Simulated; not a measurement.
## BeNi (Pm-3m), an elastic constant from a strain scan

Theory: DFT PBEsol, scalar-relativistic, plane waves, PAW. Cutoff 420 eV, Γ-centred 18×18×18 k-points, Gaussian smearing of 0.15 eV. No spin polarisation. A magnetic state may lie lower. Energies are free energies at this smearing, counted from the undisturbed cell; pressure is positive in compression.

The undisturbed cell (as given, not relaxed at this level; it stands at -0.8 GPa, and it needn't be the usual structure):

```
CELL_PARAMETERS angstrom
2.58700 0.00000 0.00000
0.00000 2.58700 0.00000
0.00000 0.00000 2.58700
ATOMIC_POSITIONS crystal
Be 0.00000 0.00000 0.00000
Ni 0.50000 0.50000 0.50000
```

The cell is strained by ε times the Voigt pattern (0, 0, 1, 0, 0, 0) (xx, yy, zz, yz, xz, xy; engineering shear) with fractional coordinates fixed. The cell holds 2 atoms in V0 = 17.31 Å³. The stress column is τ = (1/V0) dE/dε, got from the stress tensor σ (compression positive) at each point as −det(1 + εP) σ : P(1 + εP)⁻¹, with P the pattern as a tensor.

| ε | ΔE (meV/atom) | τ (GPa) |
| --- | --- | --- |
| -0.0400 | 10.657 | -12.127 |
| -0.0300 | 5.220 | -8.081 |
| -0.0200 | 1.831 | -4.563 |
| -0.0100 | 0.188 | -1.612 |
| 0.0000 | 0.000 | 0.838 |
| 0.0100 | 1.029 | 2.921 |
| 0.0200 | 3.118 | 4.781 |
| 0.0300 | 6.180 | 6.538 |
| 0.0400 | ? | ? |

Task: Which combination of elastic constants does this scan measure, and how large is it?

Result: For small ε, τ = τ0 + Kε with K = pᵀCp, which for this pattern is C11 in the cubic axes. The parabola through τ at ε = -0.0100, 0 and 0.0100 has slope K = 227 GPa at zero. The energies per cell, E = NΔE, of the same two points give K = 2[E(ε₊)/ε₊ − E(ε₋)/ε₋]/[(ε₊ − ε₋)V0] = 225 GPa, in agreement.

Task: Predict the withheld row at ε = 0.0400 from the harmonic law, and compare.

Result: ΔE = V0(τ0 ε + Kε²/2)/N = 11.609 meV/atom and τ = 9.91 GPa. The calculation gives 10.181 meV/atom and 8.27 GPa: the energy lies 12 % below the harmonic value, as bonds soften when stretched.

In a metal these slopes depend on the k mesh and the smearing.

Timing: 7 of the runs behind this (PBEsol single point; inputs of 2 atoms) needed 3 to 9.2 s of wall time each (median 6.9 s), on one thread (processor not recorded). Launch command: `dft run input.yaml --threads 1 --pin off --max-ram 1228MiB --backend cpu --events-out ev --progress --plain --runs-dir out`. The program was a development build.
